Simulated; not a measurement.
Before relaxation, 1 HI a cell, inverted, over a bridge Ti-Ti site (Ti, Fm-3m (No. 225), (1 0 0) face):

```yaml
crystal:
  lattice:
    - [5.71028, 0.00000, 0.00000]
    - [0.00000, 5.71028, 0.00000]
    - [0.00000, 0.00000, 25.78227]
  atoms:
    - { symbol: Ti, position: [0.25000, 0.25000, 0.31029] }
    - { symbol: Ti, position: [0.25000, 0.75000, 0.31029] }
    - { symbol: Ti, position: [0.75000, 0.25000, 0.31029] }
    - { symbol: Ti, position: [0.75000, 0.75000, 0.31029] }
    - { symbol: Ti, position: [0.50000, 0.50000, 0.38860] }
    - { symbol: Ti, position: [0.50000, 0.00000, 0.38860] }
    - { symbol: Ti, position: [0.00000, 0.50000, 0.38860] }
    - { symbol: Ti, position: [0.00000, 0.00000, 0.38860] }
    - { symbol: Ti, position: [0.75000, 0.75000, 0.47094] }
    - { symbol: Ti, position: [0.75000, 0.25000, 0.47094] }
    - { symbol: Ti, position: [0.25000, 0.75000, 0.47094] }
    - { symbol: Ti, position: [0.25000, 0.25000, 0.47094] }
    - { symbol: Ti, position: [0.00000, 0.00000, 0.54500] }
    - { symbol: Ti, position: [0.00000, 0.50000, 0.54500] }
    - { symbol: Ti, position: [0.50000, 0.00000, 0.54500] }
    - { symbol: Ti, position: [0.50000, 0.50000, 0.54500] }
    - { symbol: I, position: [0.00000, 0.25000, 0.69416] }
    - { symbol: H, position: [0.00000, 0.25000, 0.62723] }
```

Method: DFT PBE+D3(BJ), scalar-relativistic, plane waves, PAW. Cutoff 420 eV; k points 4×4×1 on the computed 18-atom cell (Γ-centred); Gaussian smearing, width 0.10 eV; no spin polarisation. A dipole correction removes the field between periodic images along c.

Atoms 1, 2, 3, 4, 5, 6, 7, 8 (counted from 1) are held. The cell is fixed. Force threshold 0.04 eV/Å.

Q: Where does it end?

A: The energy falls by 2.830 eV in 18 steps, to:

```yaml
crystal:
  lattice:
    - [5.71028, 0.00000, 0.00000]
    - [0.00000, 5.71028, 0.00000]
    - [0.00000, 0.00000, 25.78227]
  atoms:
    - { symbol: Ti, position: [0.25000, 0.25000, 0.31029] }
    - { symbol: Ti, position: [0.25000, 0.75000, 0.31029] }
    - { symbol: Ti, position: [0.75000, 0.25000, 0.31029] }
    - { symbol: Ti, position: [0.75000, 0.75000, 0.31029] }
    - { symbol: Ti, position: [0.50000, 0.50000, 0.38860] }
    - { symbol: Ti, position: [0.50000, 0.00000, 0.38860] }
    - { symbol: Ti, position: [0.00000, 0.50000, 0.38860] }
    - { symbol: Ti, position: [0.00000, 0.00000, 0.38860] }
    - { symbol: Ti, position: [0.74803, 0.75000, 0.47019] }
    - { symbol: Ti, position: [0.73929, 0.25000, 0.46979] }
    - { symbol: Ti, position: [0.25197, 0.75000, 0.47019] }
    - { symbol: Ti, position: [0.26071, 0.25000, 0.46979] }
    - { symbol: Ti, position: [0.00000, 0.99225, 0.55034] }
    - { symbol: Ti, position: [0.00000, 0.50775, 0.55034] }
    - { symbol: Ti, position: [0.50000, 0.99129, 0.54535] }
    - { symbol: Ti, position: [0.50000, 0.50871, 0.54535] }
    - { symbol: I, position: [0.00000, 0.25000, 0.64291] }
    - { symbol: H, position: [0.00000, 0.25000, 0.51170] }
```

The end is the local minimum or symmetric point that this start leads to. The slab is only 6.1 Å thick, so the energy isn't converged with thickness.

The reference crystal is the fcc form of Ti, which isn't its usual structure.

Cost: 1 run of about 18 core-minutes, on Intel Xeon 6975P-C (Granite Rapids) (shared hosts).